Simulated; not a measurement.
The cell is ZnCd3S4 (P-43m) from a database structure; cell and atoms were relaxed with r2SCAN. Space group P-43m (No. 215), cubic; conventional cell a = 5.753 Å, 23.80 Å³ an atom. Around Zn lie 4 S at 2.36 Å; around Cd lie 4 S at 2.54 Å; around S lie 1 Zn at 2.36 Å and 3 Cd at 2.54 Å.

```xyz
8
Lattice="5.7532 0.0000 0.0000 0.0000 5.7532 0.0000 0.0000 0.0000 5.7532" Properties=species:S:1:pos:R:3 pbc="T T T"
Zn    0.0000    0.0000    0.0000
Cd    0.0000    2.8766    2.8766
Cd    2.8766    2.8766    0.0000
Cd    2.8766    0.0000    2.8766
S     4.3926    4.3926    1.3605
S     4.3926    1.3605    4.3926
S     1.3605    4.3926    4.3926
S     1.3605    1.3605    1.3605
```

4 runs of a plane-wave code on this cell differ in the functional (and in the settings that go with it). Levels are in eV from each run's valence top; v1 is the last filled band, c1 the first empty one.

Run A, mean stress +0.5 GPa (compression positive):

| point | v4 | v3 | v2 | v1 | c1 | c2 |
| --- | --- | --- | --- | --- | --- | --- |
| Γ | -1.92 | 0.00 | 0.00 | 0.00 | 2.33 | 4.51 |
| X | -1.20 | -1.20 | -0.92 | -0.92 | 4.78 | 4.78 |
| M | -0.92 | -0.92 | -0.90 | -0.50 | 5.15 | 5.69 |

Run B, mean stress +0.3 GPa (compression positive):

| point | v4 | v3 | v2 | v1 | c1 | c2 |
| --- | --- | --- | --- | --- | --- | --- |
| Γ | -1.96 | 0.00 | 0.00 | 0.00 | 2.97 | 5.19 |
| X | -1.23 | -1.23 | -0.94 | -0.94 | 5.48 | 5.48 |
| M | -0.94 | -0.94 | -0.92 | -0.51 | 5.86 | 6.41 |

Run C, mean stress 0.0 GPa (compression positive):

| point | v4 | v3 | v2 | v1 | c1 | c2 |
| --- | --- | --- | --- | --- | --- | --- |
| Γ | -1.85 | 0.00 | 0.00 | 0.00 | 1.74 | 3.89 |
| X | -1.15 | -1.15 | -0.88 | -0.88 | 4.11 | 4.11 |
| M | -0.87 | -0.87 | -0.86 | -0.48 | 4.44 | 4.95 |

Run D, mean stress +1.6 GPa (compression positive):

| point | v4 | v3 | v2 | v1 | c1 | c2 |
| --- | --- | --- | --- | --- | --- | --- |
| Γ | -1.81 | 0.00 | 0.00 | 0.00 | 1.28 | 3.59 |
| X | -1.12 | -1.12 | -0.86 | -0.86 | 3.68 | 3.71 |
| M | -0.85 | -0.85 | -0.84 | -0.47 | 3.95 | 4.44 |

**Question.** Match the runs to PBE, r2SCAN, HSE06, PBE0.

**Answer.** A is HSE06, B is PBE0, C is r2SCAN, D is PBE. In order of the gap: PBE 1.28, r2SCAN 1.74, HSE06 2.33, PBE0 2.97 eV. The stress vanishes for r2SCAN, which relaxed the cell.

The values are computed, spin-unpolarised, and not measurements.

The runs are scalar-relativistic, without spin-orbit coupling.

The program warns that its thresholds are loose for a hybrid's stress.

The meshes of the hybrids are coarse, so their gaps aren't converged to the digits shown.

Wall time of the runs with 8 atoms in the input: r2SCAN single point, 6.6 s; PBE relaxation, 7.2 s; PBE band structure, 10 s; r2SCAN relaxation, 18 s; PBE0 single point, 1.7 min; HSE06 single point, 1.8 min. They ran on 4 threads of Arm Neoverse V2. Launch command: `dft run input.yaml --threads 4 --pin off --max-ram 5529MiB --backend cpu --events-out ev --progress --plain --runs-dir out`. Each time covers all that its run computed. The hosts were shared, and the program was a development build.
